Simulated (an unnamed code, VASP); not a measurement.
This is a calculation of Pd for the unnamed code.

The input input.yaml:

```yaml
crystal:
  lattice:
    - [0.0, 1.9067643606, 1.9067643606]
    - [1.9067643606, 0.0, 1.9067643606]
    - [1.9067643606, 1.9067643606, 0.0]
  atoms:
    - { symbol: Pd, position: [0.0, 0.0, 0.0] }
hamiltonian:
  xc: r2scan
  pseudopotentials: { kind: paw }
kpoints:
  mp_grid: { grid: [12, 12, 12] }
scf:
  occupations: { method: fermi_dirac, width: 0.05 }
output:
  forces: true
  stress: true
  eigenvalues: true
```

Potentials or basis: unnamed-code PAW.

Run with:

```console
$ dft run input.yaml --threads 1 --pin off --max-ram 3584MiB --backend cpu --events-out ev --progress --plain --runs-dir out
```

Problem. Set up the same calculation for VASP 6.6.1. Potentials there: VASP PAW PBE potentials, release 64 (Pd).

Solution. As run (the cutoff follows the program's own potentials):

Contents of INCAR:

```
SYSTEM = Pd
PREC = Accurate ; ENCUT = 520
EDIFF = 1E-6 ; ISMEAR = -1
SIGMA = 0.05 ; LREAL = .FALSE.
LASPH = .TRUE. ; NELM = 100
ALGO = Normal ; ISIF = 2
LWAVE = .FALSE. ; LCHARG = .FALSE.
METAGGA = R2SCAN ; LMIXTAU = .TRUE.
```

File KPOINTS:

```
regular mesh
0
G
  12 12 12
  0 0 0
```

File POSCAR:

```
Pd
1.0
    0.0000000000      1.9067643606      1.9067643606
    1.9067643606      0.0000000000      1.9067643606
    1.9067643606      1.9067643606      0.0000000000
Pd
1
Direct
    0.0000000000      0.0000000000      0.0000000000
```

Potentials or basis: VASP PAW PBE potentials, release 64 (Pd).

Run with:

```bash
$ cat potpaw_PBE.64/Pd/POTCAR > POTCAR
$ mpirun -np 1 vasp_std > vasp.out
```

Both were run:

|  | VASP | unnamed code | unnamed code less VASP |
| --- | --- | --- | --- |
| gap on the k mesh at the Fermi level (eV) | none | none | - |
| pressure (GPa) | 17.6 | 16.5 | -1.10 |

A gap of «none» marks a metal or a gap that the smearing closes. The functional is the same, so the differences come from potentials, cutoffs and numerics. The two sets of potentials don't hold the same shells in valence.

Caveats: the PAW data sets were made with another functional, which shifts forces and pressure a little (VASP); the pressure holds a Pulay correction of +0.3 GPa for the finite cutoff (unnamed code); the PAW data sets come from PBE, with cores solved anew for the run's functional, which leaves a small shift of forces and pressure (unnamed code).

Run times:

|  | unnamed code | VASP |
| --- | --- | --- |
| wall time | 1.9 s | not given |
| run on | 1 thread | 1 core |
| processor | Intel Xeon at 2.3 GHz | Intel Xeon Platinum 8488C (Sapphire Rapids) |
| launch command | `dft run input.yaml --threads 1 --pin off --max-ram 3584MiB --backend cpu --events-out ev --progress --plain --runs-dir out` | `mpirun -np 1 vasp_std > vasp.out` |

Each run was timed once on a host shared with other jobs, which can slow it. A time includes anything else that the run computed. The unnamed code was a development build. These times show the scale of the cost.
